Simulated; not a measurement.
**Telling polymorphs of Li₃SbS₄ apart by ¹²¹Sb**

Method: Kohn–Sham DFT, r2SCAN, plane waves and PAW, scalar-relativistic, 500 eV cutoff. Q(¹²¹Sb) = -543.0 mb, I = 5/2. The cells come from the Materials Project (computed, not necessarily observed phases), with the atoms as given. Forces reach 0.4 eV/Å in them. Spin–orbit coupling is left out.

(1) Rank the structures by their largest ¹²¹Sb |C_Q|, smallest first.
A.
Li3SbS4
```cif
data_Li3SbS4
_symmetry_space_group_name_H-M 'Cc'
_symmetry_Int_Tables_number 9
_cell_length_a 12.4254
_cell_length_b 8.0073
_cell_length_c 6.9195
_cell_angle_alpha 90.000
_cell_angle_beta 90.205
_cell_angle_gamma 90.000
loop_
_atom_site_label
_atom_site_type_symbol
_atom_site_symmetry_multiplicity
_atom_site_Wyckoff_symbol
_atom_site_fract_x
_atom_site_fract_y
_atom_site_fract_z
Li1 Li 4 a 0.2150 0.8744 0.3721
Li3 Li 4 a 0.4526 0.1169 0.3176
Li4 Li 4 a 0.7838 0.9006 0.1122
Sb Sb 4 a 0.5186 0.6551 0.2878
S9 S 4 a 0.8115 0.1744 0.9507
S10 S 4 a 0.1878 0.1579 0.5166
S11 S 4 a 0.6007 0.1757 0.5429
S12 S 4 a 0.4004 0.1602 0.9676
```
B.
Li3SbS4
Space group Pmn2_1 (No. 31); a = 7.9603, b = 6.8495, c = 6.4136 Å.

```
site  Wyckoff  site symmetry       x       y       z
 Li1       2a            m..  0.0000  0.1562  0.5035
 Li2       4b              1  0.2451  0.3251  0.9965
  Sb       2a            m..  0.0000  0.8264  0.9953
  S9       2a            m..  0.0000  0.1484  0.1192
 S10       2a            m..  0.0000  0.8202  0.6290
 S11       4b              1  0.2414  0.6650  0.1156
```

Answers

(1) B (9.84 MHz), A (378 MHz).

Timing: of two timed runs behind this (inputs of 16 atoms), the shorter needed 2.5 min of wall time and the longer 2.8 min, on one thread of Arm Neoverse V1 or Arm Neoverse V2. Launch command: `dft run input.yaml --threads 1 --pin off --max-ram 2560MiB --backend cpu --events-out ev --progress --plain --runs-dir out`. The hosts were shared, so the times are rough. The program was a development build.
